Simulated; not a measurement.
Crystal: YbB6.

```
Yb B
1.0
     4.14440    0.00000    0.00000
     0.00000    4.14440    0.00000
     0.00000    0.00000    4.14440
Yb B
1 6
Direct
  0.00000 0.00000 0.00000
  0.50000 0.50000 0.79300
  0.50000 0.50000 0.20700
  0.50000 0.79300 0.50000
  0.79300 0.50000 0.50000
  0.50000 0.20700 0.50000
  0.20700 0.50000 0.50000
```

- Program: an electronic-structure code
- Task: relaxation of cell and atoms
- Functional: PBEsol
- Potentials or basis: built-in PAW
- Cutoff: 420 eV (not typed: the program's choice for these potentials)
- k mesh: 7 × 7 × 7
- Occupations: fermi-dirac, width 0.05 eV
- Spin: collinear spin, ferromagnetic start
- Starting moments: [1.0, 0.0, 0.0, 0.0, 0.0, 0.0, 0.0] μB

At the start: volume 10.17 Å³/atom.

**Question.** Where does the relaxation end?

**Answer.** It ends after 5 steps and the volume is 9.83 Å³/atom (-3.4 %); space group Pm-3m (No. 221, to 0.05 Å); moment 0.00 μB per cell.

The path:
| step | energy change (eV) | largest force (eV/Å) | volume (Å³) |
| --- | --- | --- | --- |
| 1 | 0.0000 | 1.6168 | 71.18 |
| 2 | -0.1422 | 0.7525 | 69.04 |
| 3 | -0.1677 | 0.0025 | 68.50 |
| 4 | -0.1679 | 0.0049 | 68.78 |
| 5 | -0.1642 | 0.0063 | 68.78 |

Final structure:
```
Yb B
1.0
     4.09727    0.00000    0.00000
     0.00000    4.09727    0.00000
     0.00000    0.00000    4.09727
Yb B
1 6
Cartesian
  0.0000 0.0000 0.0000
  2.0486 2.0486 3.2769
  2.0486 2.0486 0.8203
  2.0486 3.2769 2.0486
  3.2769 2.0486 2.0486
  2.0486 0.8203 2.0486
  0.8203 2.0486 2.0486
```

Caveat: the plane-wave basis is chosen anew once the cell has moved, so the energies of steps on either side of that aren't comparable; without U or exact exchange the f levels are misplaced, which can shift volumes; the PAW data sets come from PBE, with cores solved anew for the run's functional, which leaves a small shift of forces and pressure; the starting moments weren't kept.

Time and hardware: the PBEsol cell relaxation behind this (7 atoms in its input) needed 14 s on 4 threads of Arm Neoverse V2, with a peak memory of 0.44 GiB. Launch command: `dft run input.yaml --threads 4 --pin off --max-ram 11264MiB --backend cpu --events-out ev --progress --plain --runs-dir out`. The host was shared, so the time is rough. The program was a development build.
